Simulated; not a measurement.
The system is LaNi2As2.

```xyz
5
Lattice="-2.0553 2.0553 5.0182 2.0553 -2.0553 5.0182 2.0553 2.0553 -5.0182" Properties=species:S:1:pos:R:3 pbc="T T T"
La    0.0000    0.0000    0.0000
As    0.0000    0.0000    3.6316
As    0.0000    0.0000    6.4049
Ni    0.0000    2.0553    2.5091
Ni    2.0553    0.0000    2.5091
```

The cell is a database's computed one.

Base run:

```yaml
Program: an electronic-structure code
Functional: PBE
Potentials_or_basis: built-in PAW
Cutoff: "420 eV (not typed: the program's choice for these potentials)"
k_mesh: 7 × 7 × 7
Occupations: fermi-dirac, width 0.05 eV
Spin: collinear spin, ferromagnetic start
Starting_moments: "[0.0, 0.0, 0.0, 1.0, 1.0] μB"
```

Its results: band gap on the k mesh none (metal or under the smearing width); pressure 4.7 GPa; net moment 0.00 μB per cell; largest force 0.497 eV/Å.

Problem. The run is repeated on the same cell with these changes: functional from PBE to PBEsol. What comes out?

Solution. Band gap on the k mesh none (metal or under the smearing width); pressure -0.9 GPa; net moment 0.00 μB per cell; largest force 0.299 eV/Å.

PBEsol binds more tightly than PBE, so the same cell stands under less pressure.

Caveats: spin-orbit coupling is left out, which moves the levels of the heavy elements; the starting moments weren't kept; the PAW data sets come from PBE, with cores solved anew for the run's functional, which leaves a small shift of forces and pressure (some runs).

Wall-clock times with 5 atoms in the input: PBEsol band structure, 36 s; PBE band structure, 46 s. They ran on 2 threads of Intel Xeon at 2.7 GHz. Launch command: `dft run input.yaml --threads 2 --pin off --max-ram 5632MiB --backend cpu --events-out ev --progress --plain --runs-dir out`. Each time covers all that its run computed. The hosts were shared, so the times are rough. The program was a development build.
